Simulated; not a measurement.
YbAs:

```
CELL_PARAMETERS angstrom
0.00000 2.84900 2.84900
2.84900 0.00000 2.84900
2.84900 2.84900 0.00000
ATOMIC_POSITIONS crystal
Yb 0.00000 0.00000 0.00000
As 0.50000 0.50000 0.50000
```

Base run:

| Quantity | Value |
| --- | --- |
| Program | unnamed code |
| Functional | PBE |
| Potentials or basis | built-in PAW |
| Cutoff | 420 eV (not typed: the program's choice for these potentials) |
| k mesh | 8 × 8 × 8 |
| Occupations | fermi-dirac, width 0.05 eV |
| Spin | collinear spin, ferromagnetic start |
| Starting moments | [1.0, 0.0] μB |
| Hubbard terms | Yb f U = 4 eV |

Its results: band gap on the k mesh none (metal or under the smearing width); pressure 5.6 GPa; net moment 0.00 μB per cell.

Question: The run is repeated on the same cell with these changes: k mesh from 8 × 8 × 8 to 5 × 5 × 5; hubbard terms from Yb f U = 4 eV to none; hubbard projectors from ortho-atomic (the default) to none. What comes out?

Answer: Band gap on the k mesh none (metal or under the smearing width); pressure 3.8 GPa; net moment 0.00 μB per cell.

Several settings changed at once, so the effect can't be laid on one alone.

Caveats: some runs use coarse meshes; spin-orbit coupling is left out, which moves the levels of the heavy elements; the magnetic or orbital state may not be the lowest (some runs); without U or exact exchange the f levels are misplaced, which can shift volumes (some runs); the starting moments weren't kept (some runs).

Wall time of the runs with 2 atoms in the input: PBE single point, 1.3 s; PBE+U band structure, 30 s. They ran on 2 threads of AMD EPYC 7B13 (Zen 3). Launch command: `dft run input.yaml --threads 2 --pin off --max-ram 5120MiB --backend cpu --events-out ev --progress --plain --runs-dir out`. This isn't a like-for-like benchmark. The hosts were shared, and the program was a development build.
